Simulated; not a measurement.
Theory: DFT PBE, scalar-relativistic, plane waves, PAW. Settings: cutoff 420 eV, Γ-centred meshes spaced at most about 0.3 Å⁻¹, and about 0.25 Å⁻¹ or finer for metals (2π included), Gaussian smearing. No spin polarisation.

Temperature and zero-point effects are left out.

Two relaxed structures of YSi2:

A.

```cif
data_structure
_symmetry_space_group_name_H-M 'P4/nmm:1'
_symmetry_Int_Tables_number 129
_cell_length_a 4.2336
_cell_length_b 4.2336
_cell_length_c 6.5097
_cell_angle_alpha 90.000
_cell_angle_beta 90.000
_cell_angle_gamma 90.000
_cell_volume 116.68
loop_
_atom_site_label
_atom_site_type_symbol
_atom_site_symmetry_multiplicity
_atom_site_Wyckoff_symbol
_atom_site_fract_x
_atom_site_fract_y
_atom_site_fract_z
_atom_site_occupancy
Y1 Y 2 c 0.00000 0.50000 0.66789 1
Si1 Si 2 a 0.00000 0.00000 0.00000 1
Si2 Si 2 c 0.00000 0.50000 0.20981 1
```

B.

```cif
data_structure
_symmetry_space_group_name_H-M 'P6/mmm'
_symmetry_Int_Tables_number 191
_cell_length_a 4.0987
_cell_length_b 4.0987
_cell_length_c 3.9638
_cell_angle_alpha 90.000
_cell_angle_beta 90.000
_cell_angle_gamma 120.000
_cell_volume 57.67
loop_
_atom_site_label
_atom_site_type_symbol
_atom_site_symmetry_multiplicity
_atom_site_Wyckoff_symbol
_atom_site_fract_x
_atom_site_fract_y
_atom_site_fract_z
_atom_site_occupancy
Y1 Y 1 a 0.00000 0.00000 0.00000 1
Si1 Si 2 d 0.33333 0.66667 0.50000 1
```

Task: Which would you expect to be lower, and how large is the difference?

Result: B is lower, by 251 meV/atom. A has space group P4/nmm (No. 129), 19.4 Å³/atom and no gap on its mesh; B has the AlB2 type, space group P6/mmm (No. 191), 19.2 Å³/atom and no gap. Counting Si atoms around Y (those within 1.25 times the shortest such distance or 1.15 times the sum of covalent radii, 1.27 where that leaves under three; a plus sign parts nearer from farther groups), A has Y 9+1 and B has Y 12. A and B both hold Si–Si nets. In A, around Y lie 9 Si at 2.98–3.10 Å, 1 Si at 3.53 Å and 4 Y at 3.71 Å; Si on a site of symmetry -4m2 is surrounded by 4 Si at 2.52 Å, 4 Si at 2.99 Å and 4 Y at 3.03 Å; Si on a site of symmetry 4mm has 4 Si at 2.52 Å, 5 Y at 2.98–3.10 Å and 1 Y at 3.53 Å. In B, around Y lie 12 Si at 3.09 Å; Si is surrounded by 3 Si at 2.37 Å and 6 Y at 3.09 Å. Origin: A, invented; B, reached from a cell as deposited in COD, among other starts. Checks on B: no imaginary mode on a 2×2×2 q mesh.

Cells relaxed within their symmetry can be saddle points.
